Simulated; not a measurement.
A plane-wave DFT run (scalar-relativistic PAW potentials unless the input names others): input and command.

```yaml
crystal:
  lattice:
    - [-2.2161183655, 2.2161183655, 3.4311006611]
    - [2.2161183655, -2.2161183655, 3.4311006611]
    - [2.2161183655, 2.2161183655, -3.4311006611]
  atoms:
    - { symbol: Be, position: [0.75, 0.25, 0.5] }
    - { symbol: S, position: [0.0, 0.0, 0.0] }
    - { symbol: O, position: [0.3556514848, -0.0208578695, 0.0936840464] }
    - { symbol: O, position: [1.0208578695, 0.114541916, 0.3765093543] }
    - { symbol: O, position: [0.885458084, 0.2619674384, 0.9063159536] }
    - { symbol: O, position: [0.7380325616, 0.6443485152, 0.6234906457] }
basis:
  ecutwfc: 420
kpoints:
  mp_grid: { grid: [8, 8, 8], kspacing: 0.3 }
hamiltonian:
  xc: lda
scf:
  occupations: { method: gaussian, width: 0.02 }
  max_iter: 100
output:
  forces: true
  eigenvalues: true
  stress: true
```

```bash
dft run input.yaml --threads 1 --pin off --max-ram 2560MiB --backend cpu --events-out ev --progress --plain --runs-dir out
```

What will the program do with this input?

The program refuses it, because of a mesh typed together with a spacing (kpoints.mp_grid.kspacing: not typed → 0.3). Without that key it is accepted.

Abridged log:
```
Error: invalid value for `kpoints.mp_grid.kspacing`: mutually exclusive with `grid` — set one or the other
```